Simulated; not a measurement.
Geometry optimisation: input, command and trajectory.

```yaml
crystal:
  lattice:
    - [2.061597816, -5.8168876419, 0.0]
    - [2.061597816, 5.8168876419, 0.0]
    - [0.0, 0.0, 4.1287514302]
  atoms:
    - { symbol: Sn, position: [0.874944508, 0.125055492, 0.25] }
    - { symbol: Sn, position: [0.125055492, 0.874944508, 0.75] }
    - { symbol: S, position: [0.6494303743, 0.3505696257, 0.25] }
    - { symbol: S, position: [0.3505696257, 0.6494303743, 0.75] }
basis:
  ecutwfc: 420
kpoints:
  mp_grid: { grid: [10, 10, 10] }
hamiltonian:
  xc: pbe
  dispersion: d3bj
scf:
  occupations: { method: gaussian, width: 0.02 }
output:
  forces: true
  stress: true
  eigenvalues: true
relax:
  adjacent_minimum: "off"
  f_tol: 0.01
  max_steps: 30
  cell: { stress_tol: 0.1, fix: [volume] }
```

```bash
dft run input.yaml --threads 1 --pin off --max-ram 2560MiB --backend cpu --events-out ev --progress --plain --runs-dir out
```

Method: DFT PBE+D3(BJ), scalar-relativistic, plane waves, PAW.

The volume is held at 1.06 times that of the relaxed cell.

Of 5 frames 4 are shown, positions in Å and forces in eV/Å; the SCF threshold varies from step to step. Steps run on the plane waves of an earlier cell, with a Pulay correction in the pressure. The basis is chosen afresh for the last frame, the zero of the energies, and at times for earlier ones too; energy and pressure step there, also at an unchanged geometry. The mark taken_back stands on steps that the optimiser undid.

```xyz
4
Lattice="2.0616 -5.8169 0.0000 2.0616 5.8169 0.0000 0.0000 0.0000 4.1288" Properties=species:S:1:pos:R:3:forces:R:3 pbc="T T T" step=1 free_energy_over_end_meV_per_atom=1.54 pressure_GPa=-2.58
Sn    2.0616   -4.3620    1.0322    0.0000    0.1663    0.0000
Sn    2.0616    4.3620    3.0966    0.0000   -0.1663    0.0000
S     2.0616   -1.7384    1.0322    0.0000   -0.1004    0.0000
S     2.0616    1.7384    3.0966    0.0000    0.1004    0.0000
4
Lattice="2.0458 -5.8982 0.0000 2.0458 5.8982 0.0000 0.0000 0.0000 4.1032" Properties=species:S:1:pos:R:3:forces:R:3 pbc="T T T" step=2 free_energy_over_end_meV_per_atom=2.18 pressure_GPa=-1.15 taken_back
Sn    2.0458   -4.3538    1.0258    0.0000   -0.1843    0.0000
Sn    2.0458    4.3538    3.0774    0.0000    0.1843    0.0000
S     2.0458   -1.7660    1.0258    0.0000    0.0089    0.0000
S     2.0458    1.7660    3.0774    0.0000   -0.0089    0.0000
4
Lattice="2.0537 -5.8605 0.0000 2.0537 5.8605 0.0000 0.0000 0.0000 4.1137" Properties=species:S:1:pos:R:3:forces:R:3 pbc="T T T" step=3 free_energy_over_end_meV_per_atom=0.04 pressure_GPa=-1.91
Sn    2.0537   -4.3671    1.0284    0.0000    0.0044    0.0000
Sn    2.0537    4.3671    3.0853    0.0000   -0.0044    0.0000
S     2.0537   -1.7630    1.0284    0.0000   -0.0271    0.0000
S     2.0537    1.7630    3.0853    0.0000    0.0271    0.0000
4
Lattice="2.0534 -5.8641 0.0000 2.0534 5.8641 0.0000 0.0000 0.0000 4.1118" Properties=species:S:1:pos:R:3:forces:R:3 pbc="T T T" step=5 free_energy_over_end_meV_per_atom=0.00 pressure_GPa=-1.87
Sn    2.0534   -4.3708    1.0279    0.0000   -0.0018    0.0000
Sn    2.0534    4.3708    3.0838    0.0000    0.0018    0.0000
S     2.0534   -1.7691    1.0279    0.0000   -0.0100    0.0000
S     2.0534    1.7691    3.0838    0.0000    0.0100    0.0000
```

The run took 2.3 min on 1 thread of Arm Neoverse V1, on a shared host, peak memory 0.64 GiB.